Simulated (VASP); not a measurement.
Runs of VASP 6.6.1 on SiC (Moissanite 3C). The structure is cubic, space group F-43m (No. 216). Conventional cell: a = 4.358 Å, b = 4.358 Å, c = 4.358 Å, α = 90.00°, β = 90.00°, γ = 90.00°. Si (site symmetry -43m) is surrounded by 4 C at 1.89 Å. C (site symmetry -43m) has 4 Si at 1.89 Å as nearest neighbours. 

| task | level | cell | k mesh | cutoff (eV) | smearing | grid for exact exchange (PRECFOCK) | exchange at q = 0 | mesh quality | gap on the mesh (eV) | pressure (GPa) | relaxed volume (Å³/atom) |
| --- | --- | --- | --- | --- | --- | --- | --- | --- | --- | --- | --- |
| single point | PBE | as given | 10 × 10 × 10 | 520 | gaussian 0.012 eV | - | - | not flagged | 1.36 | 3.2 | - |
| relaxation of cell and atoms | PBE | relaxed | 10 × 10 × 10 | 580 | fermi-dirac 0.05 eV | - | - | not flagged | 1.37 | 0.0 | 10.49 |
| single point | PBE | as given | 10 × 10 × 10 | 520 | gaussian 0.011 eV | - | - | not flagged | 1.36 | 3.2 | - |
| relaxation of cell and atoms | BLYP+D3(BJ) | relaxed | 10 × 10 × 10 | 600 | fermi-dirac 0.05 eV | - | - | not flagged | 1.70 | 0.0 | 10.26 |
| relaxation of cell and atoms | BLYP | relaxed | 10 × 10 × 10 | 600 | fermi-dirac 0.05 eV | - | - | not flagged | (a) | 0.0 | 10.76 |
| band structure | PBEsol | as given | 10 × 10 × 10 | 520 | fermi-dirac 0.05 eV | - | - | not flagged | (b) | 0.2 | - |
| relaxation of cell and atoms | BLYP+D4 | relaxed | 10 × 10 × 10 | 600 | fermi-dirac 0.05 eV | - | - | not flagged | 1.70 | 0.0 | 10.33 |
| band structure | r2SCAN0 | as given | 5 × 5 × 5 | 520 | fermi-dirac 0.05 eV | Fast | truncated | coarse | - | -3.8 | - |

Alike in all rows: potentials or basis VASP PAW PBE potentials, release 64 (Si, C); no spin polarisation.

Estimate the missing entries.

(a) 1.73; (b) 1.23.

Caveats: some runs use coarse meshes; the PAW data sets were made with another functional, which shifts forces and pressure a little (some runs).

A k mesh can miss the band edges.

Wall-clock times with 2 atoms in the input: PBE single point (2 runs), 7.6 to 8.6 s each; PBEsol band structure, 15 s; PBE cell relaxation, 33 s; BLYP cell relaxation, 33 s; BLYP+D3(BJ) cell relaxation, 40 s; BLYP+D4 cell relaxation, 42 s; r2SCAN0 band structure, 9.2 min. They ran on one MPI rank of various AMD EPYC and Intel Xeon processors. Launch command: `mpirun -np 1 vasp_std > vasp.out`. The times give a sense of scale, and aren't a controlled comparison. The hosts were shared with other jobs.
